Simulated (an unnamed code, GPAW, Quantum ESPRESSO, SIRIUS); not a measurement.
## RhAl: energy against volume and a worked fit

Symmetry: Pm-3m, No. 221, cubic system. The conventional cell has a = 2.977 Å, b = 2.977 Å, c = 2.977 Å, α = 90.00°, β = 90.00°, γ = 90.00°. Rh (site symmetry m-3m) is surrounded by 8 Al at 2.58 Å. Al (site symmetry m-3m) is surrounded by 8 Rh at 2.58 Å.

The cell comes from a database or a generator and needn't be the stable form of this composition.

The cell was scaled at fixed shape and fractions and run with GPAW, PAW data sets generated for this functional, cutoff 600 eV; PBEsol, k mesh 9 × 9 × 9 on the cell of 2 atoms, fermi-dirac occupations of 0.05 eV, no spin polarisation, no spin-orbit coupling. Energies are those that the program minimises, any entropy of the smearing included. For a metal such a mesh isn't converged to the digits shown.

| V (Å³/atom) | energy over the lowest row (meV/atom) |
| --- | --- |
| 12.4044 | 38.83 |
| 12.6683 | 17.48 |
| 12.9322 | 4.83 |
| 13.1962 | 0.00 |
| 13.4601 | 2.16 |
| 13.7240 | ? |
| 13.9879 | 24.60 |

Question: Fit the third-order Birch-Murnaghan form, give V0, B0 and B′, and predict the energy left open.

Answer: With y = (V0/V)^(2/3), E = E0 + (9 V0 B0/16) [(y - 1)³ B′ + (y - 1)² (6 - 4y)]. Least squares through the rows shown give V0 = 13.2424 Å³/atom, E0 = -0.10 meV, B0 = 208.6 GPa (1 eV/Å³ = 160.218 GPa) and B′ = 4.52, with a largest miss of 0.01 meV. At V = 13.7240 the form with these constants gives 10.58 meV; the run gave 10.58 meV an atom. Other set-ups at this level, from all their volumes (Å³/atom, GPa): unnamed code, all-electron LAPW, scalar-relativistic: V0 13.120, B0 212.2; Quantum ESPRESSO, GBRV 1.5 PBEsol: V0 13.129, B0 213; SIRIUS, PseudoDojo 0.4.1 PBEsol standard (scalar relativistic): V0 13.128, B0 213.1.

Wall time of the runs with 2 atoms in the input: PBEsol equation of state in the unnamed code, 43 s on one thread. The hosts were shared with other jobs. The unnamed code was a development build. The version of Quantum ESPRESSO was 7.5.
